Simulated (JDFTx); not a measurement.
NbC (Niobocarbide) under changes of volume

One of the cells (11.158 Å³/atom); the others are scaled copies at fixed shape and fractional positions:

```
Nb C
1.0
     0.00000    2.23455    2.23455
     2.23455    0.00000    2.23455
     2.23455    2.23455    0.00000
Nb C
1 1
Direct
  0.00000 0.00000 0.00000
  0.50000 0.50000 0.50000
```

```yaml
Program: JDFTx 1.7.0 (patched build)
Functional: LDA
Potentials_or_basis: PseudoDojo-SR-LDA-0.4.1-standard
Cutoff: 1116 eV
Density_cutoff: 8925 eV
k_mesh: 10 × 10 × 10
Occupations: fermi-dirac, width 0.05 eV
Spin: no spin polarisation
```

```csv
volume (Å³/atom),energy over the lowest point (meV/atom),pressure (GPa)
10.488,13.54,12.4
10.711,1.64,4.6
10.934,0.00,-2.3
11.158,7.58,-8.6
11.381,23.44,-14.2
11.604,?,?
11.827,76.72,-23.8
```

**Question.** What does the run at 11.604 Å³/atom give?

**Answer.** Energy over the lowest point 46.74 meV/atom; pressure -19.3 GPa.

Worked out: A Birch-Murnaghan fit of order 3 (a polynomial in V^(-2/3)) to the other rows has its minimum at 10.86 Å³/atom with B0 = V·E''(V) = 333 GPa and B' = 4.2. It gives 46.73 meV/atom at 11.604 Å³/atom, against the run's 46.74, and -dE/dV = -19.2 GPa, against -19.3.

Energies are extrapolated to zero smearing.

Run times: 7 timed runs behind this (LDA equation of state; inputs of 2 atoms) needed 51 to 58 s of wall time each (median 54 s), on one thread of Arm Neoverse V1. Launch command: `jdftx -c 1 -i NbC.in -o NbC.out`. The hosts were shared with other jobs, which can slow a run.
